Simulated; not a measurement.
Something may be wrong with this calculation of AlP.

Contents of input.yaml:

```yaml
crystal:
  lattice:
    - [0.0, 5.15044849, 5.15044849]
    - [5.15044849, 0.0, 5.15044849]
    - [5.15044849, 5.15044849, 0.0]
  atoms:
    - { symbol: P, position: [0.75, 0.75, 0.75] }
    - { symbol: Al, position: [0.0, 0.0, 0.0] }
hamiltonian:
  xc: pbe
  pseudopotentials: { kind: paw }
  dispersion: d4
kpoints:
  mp_grid: { grid: [8, 8, 8] }
scf:
  occupations: { method: methfessel_paxton, width: 0.1 }
  n_extra_bands: 12
  max_iter: 60
output:
  eigenvalues: true
  optics: { e_range: [0, 14], sigma: 0.2, nscf_kmesh: { grid: [11, 11, 11] } }
```

Potentials or basis: built-in PAW.

Launch:

```sh
$ dft run input.yaml --threads 1 --pin off --max-ram 2560MiB --backend cpu --events-out ev --progress --plain --runs-dir out
```

Output:

```text
Warning: RAYON_NUM_THREADS=1 ignored (pool sized by the plan → 1); use --threads N
scf.n_extra_bands = 12 over 4 filled bands (N_el = 8.0): the run solves 16 bands
Engine: dft, aarch64-unknown-linux-gnu
Pseudopotentials: kind: paw
Pseudopotential: P, paw, valence charge 5, recommended cutoff 420 eV (normal), P.paw
Pseudopotential: Al, paw, valence charge 3, recommended cutoff 420 eV (normal), Al.paw
Functional definition: PBE
  parameter kappa = 0.804
  parameter beta = 0.06672455060314922
  exchange = pbe_x(kappa = kappa, mu = beta*pi^2/3)
[... 17 lines left out ...]
SCF iter   2: F=—  HF=-1286.631993 eV  |F-HF|=—  |Δ(HF+E_count)|=   8.59e-2  S|Δr|=    0.00e0  Δρ=2.67e-3  dr2=9.99e-2  ethr=1.77e-3  ⟨swp⟩=2.1  Hψ=855  notcnv=0  defer=162
SCF iter   3: F=—  HF=-1286.634870 eV  |F-HF|=—  |Δ(HF+E_count)|=   2.88e-3  S|Δr|=    0.00e0  Δρ=9.01e-4  dr2=1.00e-2  ethr=1.25e-3  ⟨swp⟩=2.0  Hψ=459  notcnv=0  defer=162
SCF iter   4: F=—  HF=-1286.635626 eV  |F-HF|=—  |Δ(HF+E_count)|=   7.56e-4  S|Δr|=    0.00e0  Δρ=1.67e-4  dr2=2.36e-4  ethr=1.25e-4  ⟨swp⟩=2.9  Hψ=493  notcnv=0  defer=162
SCF iter   5: F=—  HF=-1286.635662 eV  |F-HF|=—  |Δ(HF+E_count)|=   3.65e-5  S|Δr|=    0.00e0  Δρ=6.36e-5  dr2=4.02e-5  ethr=2.95e-6  ⟨swp⟩=2.6  Hψ=768  notcnv=0  defer=162
SCF iter   6: F=—  HF=-1286.635669 eV  |F-HF|=—  |Δ(HF+E_count)|=   7.09e-6  S|Δr|=    0.00e0  Δρ=2.43e-5  dr2=7.76e-6  ethr=5.02e-7  ⟨swp⟩=2.1  Hψ=414  notcnv=0  defer=162
SCF iter   7: F=—  HF=-1286.635669 eV  |F-HF|=—  |Δ(HF+E_count)|=   6.13e-8  S|Δr|=    0.00e0  Δρ=2.85e-6  dr2=5.34e-8  ethr=9.70e-8  ⟨swp⟩=1.2  Hψ=326  notcnv=0  defer=162
SCF iter   8: F=—  HF=-1286.635659 eV  |F-HF|=—  |Δ(HF+E_count)|=   1.07e-5  S|Δr|=    0.00e0  Δρ=8.64e-7  dr2=6.67e-9  ethr=6.67e-10  ⟨swp⟩=2.4  Hψ=469  notcnv=0  defer=162
SCF iter   9: F=—  HF=-1286.635659 eV  |F-HF|=—  |Δ(HF+E_count)|=   5.45e-9  S|Δr|=    0.00e0  Δρ=1.37e-7  dr2=1.95e-10  ethr=8.34e-11  ⟨swp⟩=2.6  Hψ=428  notcnv=0  defer=162
SCF iter  10: F=-1286.635659 eV  HF=-1286.635659 eV  |F-HF|=1.59e-12  |Δ(HF+E_count)|=  7.48e-11  S|Δr|=    0.00e0  Δρ=1.44e-8  dr2=1.37e-12  ethr=1.00e-12  ⟨swp⟩=10.4  Hψ=3148  notcnv=0
SCF 1 converged in 10 iterations: F = -1286.635659 eV  dr2 = 1.37e-12
  greatest PAW one-centre occupation: 0.835 electrons in one spin orbital (limit 2), on the P atom at site 0 (counted from 0), in its partial waves of l = 0
NSCF: frozen V_eff on 56 k-points
Optics k sum: 0 of 56 k-points
```

Question: Diagnose the run.

Answer: The calculation hadn't finished when its time ran out. The input holds a flaw that was put in on purpose: a lattice typed in bohr.

Timing: the run behind this (2 atoms in its input) was stopped at its time limit after 50 s of wall time on one thread of Arm Neoverse V2, with a peak memory of 0.51 GiB. The host was shared with other jobs. The program was a development build.
